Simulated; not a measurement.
# IrO2: single point with PBEsol+U

The system is IrO2.

```xyz
12
Lattice="4.9034 0.0000 0.0000 0.0000 4.9034 0.0000 0.0000 0.0000 4.9034" Properties=species:S:1:pos:R:3 pbc="T T T"
Ir    0.0000    0.0000    0.0000
Ir    0.0000    2.4517    2.4517
Ir    2.4517    0.0000    2.4517
Ir    2.4517    2.4517    0.0000
O     1.7155    1.7155    1.7155
O     3.1879    4.1672    0.7362
O     0.7362    3.1879    4.1672
O     4.1672    0.7362    3.1879
O     3.1879    3.1879    3.1879
O     1.7155    0.7362    4.1672
O     4.1672    1.7155    0.7362
O     0.7362    4.1672    1.7155
```

Measurements of this composition are mostly on another form, of space group No. 136.

| Property | Result |
| --- | --- |
| Program | unnamed code |
| Task | single point |
| Functional | PBEsol |
| Potentials or basis | built-in PAW |
| Cutoff | 420 eV (not typed: the program's choice for these potentials) |
| k mesh | 5 × 5 × 5 |
| Occupations | fermi-dirac, width 0.05 eV |
| Spin | no spin polarisation |
| Hubbard terms | Ir d U = 4 eV |
| Hubbard projectors | ortho-atomic (the default) |
| Double counting | fll (the default) |

```json
{
  "Pressure": "-5.8 GPa",
  "Largest force": "0.076 eV/Å",
  "Band gap on the k mesh": "none (metal or under the smearing width)"
}
```

Forces in eV/Å, atoms in the order of the input:
```
Ir   0.000  0.000  0.000
Ir   0.000  0.000  0.000
Ir   0.000  0.000  0.000
Ir   0.000  0.000  0.000
O    0.044  0.044  0.044
O   -0.044  0.044 -0.044
O   -0.044 -0.044  0.044
O    0.044 -0.044 -0.044
O   -0.044 -0.044 -0.044
O    0.044 -0.044  0.044
O    0.044  0.044 -0.044
O   -0.044  0.044  0.044
```

Levels at points of the mesh, in eV from the Fermi level:
```csv
k point,band 56,band 57,band 58,band 59,band 60,band 61
"(0.00, 0.00, 0.00)",-1.57,-1.57,0.26,0.26,0.26,2.06
```

Eigenvalues of the final occupation matrices:
```
  site  spin  trace               eigenvalues
site 1     1   3.57  0.42 0.42 0.89 0.89 0.96
site 2     1   3.57  0.42 0.42 0.89 0.89 0.96
site 3     1   3.57  0.42 0.42 0.89 0.89 0.96
site 4     1   3.57  0.42 0.42 0.89 0.89 0.96
```

Run time: 2.6 s on 4 threads of Arm Neoverse V1, on a shared host, peak memory 0.54 GiB.

Caveat: the pressure holds a Pulay correction of +0.9 GPa for the finite cutoff; U without spin polarisation on a metal has little footing; the PAW data sets come from PBE, with cores solved anew for the run's functional, which leaves a small shift of forces and pressure. Spin-orbit coupling is left out, which matters for the levels of Ir.
